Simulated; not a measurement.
## Debugging a calculation of ScAl

Intended: ScAl, r2SCAN, plane waves and PAW. The input:

```yaml
crystal:
  lattice:
    - [3.37034897, 0.0, 0.0]
    - [0.0, 3.37034897, 0.0]
    - [0.0, 0.0, 3.37034897]
  atoms:
    - { symbol: Sc, position: [0.5, 0.5, 0.5] }
    - { symbol: Al, position: [0.0, 0.0, 0.0] }
basis:
  ecutwfc: 500
kpoints:
  mp_grid: { grid: [12, 12, 12] }
hamiltonian:
  xc: r2scan
scf:
  occupations: { method: gaussian, width: 0.1 }
output:
  forces: true
  stress: true
  eigenvalues: true
magnetization:
  spin_orbit: true
```

Command:

```bash
dft run input.yaml --threads 1 --pin off --max-ram 2560MiB --backend cpu --events-out ev --progress --plain --runs-dir out
```

From the log:

```text
Error: inconsistent input (magnetization.spin_orbit, magnetization.noncollinear): true requires noncollinear: true — spin–orbit coupling acts on 2-spinor wavefunctions; set both flags
```

Question: What is the cause?
A. Too few SCF iterations allowed
B. Spin-orbit coupling without non-collinear spin
C. An atom left out of the cell, with fixed occupations
D. An SCF threshold too tight for the iterations allowed
E. An atom listed twice

Answer: B. The coupling acts on two-component spinors. The cure is the spin-orbit key removed, as no coupling was intended (to keep it, non-collinear spin must be switched on).

The change to the input:

```diff
-magnetization:
-  spin_orbit: true
```

Result of the mended run: a pressure of -0.05 GPa, no gap.

The mended run took 14 s on 1 thread of Intel(R) Xeon(R) Processor @ 2.50GHz (Skylake/Cascade Lake) (shared host), peak memory 0.43 GiB.